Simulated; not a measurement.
Band structure of CaGa

```yaml
crystal:
  lattice:
    - [2.12475, -5.66631, 0.00000]
    - [2.12475, 5.66631, 0.00000]
    - [0.00000, 0.00000, 4.32819]
  atoms:
    - { symbol: Ca, position: [0.35566, 0.64434, 0.75000] }
    - { symbol: Ca, position: [0.64434, 0.35566, 0.25000] }
    - { symbol: Ga, position: [0.06499, 0.93501, 0.75000] }
    - { symbol: Ga, position: [0.93501, 0.06499, 0.25000] }
```

Atom numbers follow the list: Ca1, Ca2, Ga3, Ga4.

Structure from Materials Project entry mp-6914 (possibly hypothetical), not relaxed further.

All numbers below come from DFT, r2SCAN, all-electron LAPW, scalar-relativistic.

Numerical set-up: a Γ-centred 9×9×9 k mesh, Fermi–Dirac smearing of 0.05 eV, basis error target 1 meV/atom, no spin polarisation.

Points in fractions of the reciprocal vectors of this cell: Γ (0, 0, 0), Y (-0.5, 0.5, 0), C0 (-0.285, 0.715, 0), Σ0 (0.285, 0.285, 0), Z (0, 0, 0.5), A0 (0.285, 0.285, 0.5), E0 (-0.285, 0.715, 0.5), T (-0.5, 0.5, 0.5). The path joins them by straight lines in the order Γ–Y–C0–Σ0–Γ–Z–A0–E0–T; legs that retrace an earlier one aren't tabulated. Energies are in eV from the Fermi level.

Question: Metal or insulator at this level of theory?

Answer: No gap opens: metallic or semimetallic.

Question: Tabulate bands 33 to 40, counted from the lowest band of the run, along the path.

Answer: 
```tsv
k (1/Å)	point	band 33	band 34	band 35	band 36	band 37	band 38	band 39	band 40
0.00	Γ	-8.57	-4.02	-1.45	-0.36	0.13	0.65	2.13	2.84
0.08		-8.55	-4.08	-1.37	-0.37	0.14	0.67	2.09	2.86
0.16		-8.51	-4.25	-1.17	-0.38	0.16	0.74	1.97	2.92
0.24		-8.45	-4.48	-0.90	-0.40	0.20	0.82	1.82	3.01
0.32		-8.38	-4.70	-0.58	-0.42	0.24	0.88	1.63	3.08
0.40		-8.32	-4.89	-0.44	-0.25	0.27	0.89	1.39	3.13
0.48		-8.27	-5.02	-0.45	0.07	0.30	0.84	1.16	3.17
0.55	Y	-8.25	-5.07	-0.45	0.25	0.31	0.75	1.07	3.19
0.65		-8.23	-5.04	-0.46	-0.02	0.27	0.78	1.29	3.13
0.74		-8.17	-4.94	-0.59	-0.47	0.31	0.88	1.57	2.90
0.83		-8.08	-4.79	-1.21	-0.49	0.37	1.01	1.75	2.26
0.92		-7.97	-4.58	-1.80	-0.51	0.42	1.09	1.74	1.84
1.01		-7.85	-4.32	-2.33	-0.53	0.42	0.75	1.72	1.93
1.10		-7.74	-4.03	-2.76	-0.54	0.23	0.35	1.98	2.09
1.19	C0	-7.67	-3.75	-3.06	-0.54	-0.21	0.23	2.22	2.25
1.27		-7.66	-3.69	-3.05	-0.54	-0.50	0.31	2.19	2.24
1.36		-7.66	-3.70	-2.92	-0.85	-0.54	0.43	2.15	2.18
1.44		-7.66	-3.72	-2.78	-1.08	-0.53	0.51	2.12	2.13
1.53		-7.66	-3.72	-2.78	-1.08	-0.53	0.51	2.12	2.13
1.61		-7.66	-3.70	-2.92	-0.85	-0.54	0.43	2.15	2.18
1.70		-7.66	-3.69	-3.05	-0.54	-0.50	0.31	2.19	2.24
1.78	Σ0	-7.67	-3.75	-3.06	-0.54	-0.21	0.23	2.22	2.25
1.90		-7.67	-3.43	-3.21	-0.59	-0.53	0.01	2.21	2.37
2.02		-7.79	-3.33	-3.07	-0.60	-0.50	-0.20	2.25	2.29
2.14		-7.99	-3.44	-2.70	-0.46	-0.38	-0.25	2.04	2.48
2.26		-8.21	-3.65	-2.20	-0.47	-0.41	0.24	1.92	2.74
2.38		-8.40	-3.84	-1.75	-0.38	-0.38	0.57	2.08	2.79
2.50		-8.52	-3.97	-1.51	-0.37	-0.08	0.65	2.38	2.54
2.63	Γ	-8.57	-4.02	-1.45	-0.36	0.13	0.65	2.13	2.84
2.73		-8.52	-4.03	-1.41	-0.79	0.14	1.04	2.09	2.71
2.83		-8.39	-4.11	-1.40	-1.31	0.18	1.55	1.93	2.38
2.94		-8.17	-4.33	-1.82	-1.15	0.23	1.58	1.72	2.01
3.04		-7.87	-4.76	-1.92	-0.94	0.32	1.08	1.52	1.65
3.14		-7.49	-5.33	-1.76	-0.76	0.43	0.59	1.18	1.31
3.25		-7.03	-5.93	-1.45	-0.76	0.35	0.59	0.81	1.03
3.35	Z	-6.50	-6.50	-1.07	-1.07	0.49	0.49	0.78	0.78
3.47		-6.47	-6.47	-1.05	-1.05	0.50	0.50	0.65	0.65
3.59		-6.39	-6.39	-1.02	-1.02	0.16	0.16	0.67	0.67
3.71		-6.26	-6.26	-1.00	-1.00	-0.33	-0.33	0.84	0.84
3.83		-6.12	-6.12	-1.02	-1.02	-0.76	-0.76	1.03	1.03
3.95		-5.98	-5.98	-1.21	-1.21	-0.97	-0.97	1.17	1.17
4.07		-5.90	-5.90	-1.36	-1.36	-1.09	-1.09	1.28	1.28
4.19	A0	-5.89	-5.89	-1.47	-1.47	-1.13	-1.13	1.42	1.42
4.28		-5.89	-5.89	-1.45	-1.45	-1.11	-1.11	1.34	1.34
4.36		-5.89	-5.89	-1.46	-1.46	-1.02	-1.02	1.23	1.23
4.45		-5.89	-5.89	-1.48	-1.48	-0.95	-0.95	1.14	1.14
4.53		-5.89	-5.89	-1.48	-1.48	-0.95	-0.95	1.14	1.14
4.62		-5.89	-5.89	-1.46	-1.46	-1.02	-1.02	1.23	1.23
4.70		-5.89	-5.89	-1.45	-1.45	-1.11	-1.11	1.34	1.34
4.79	E0	-5.89	-5.89	-1.47	-1.47	-1.13	-1.13	1.42	1.42
4.88		-5.93	-5.93	-1.63	-1.63	-0.97	-0.97	1.58	1.58
4.97		-5.99	-5.99	-1.83	-1.83	-0.68	-0.68	1.81	1.81
5.06		-6.07	-6.07	-2.02	-2.02	-0.30	-0.30	2.08	2.08
5.15		-6.15	-6.15	-2.19	-2.19	0.13	0.13	2.41	2.41
5.24		-6.21	-6.21	-2.32	-2.32	0.57	0.57	2.63	2.63
5.33		-6.25	-6.25	-2.40	-2.40	0.96	0.96	2.34	2.34
5.42	T	-6.26	-6.26	-2.42	-2.42	1.14	1.14	2.19	2.19
```

The run behind this (4 atoms in its input) needed 2.4 min of wall time on one thread of Intel Xeon Platinum 8375C (Ice Lake). Command: `dft run input.yaml --threads 1 --pin off --max-ram 4096MiB --backend cpu --events-out ev --progress --plain --runs-dir out`. The host was shared, so the time is rough. The program was a development build.
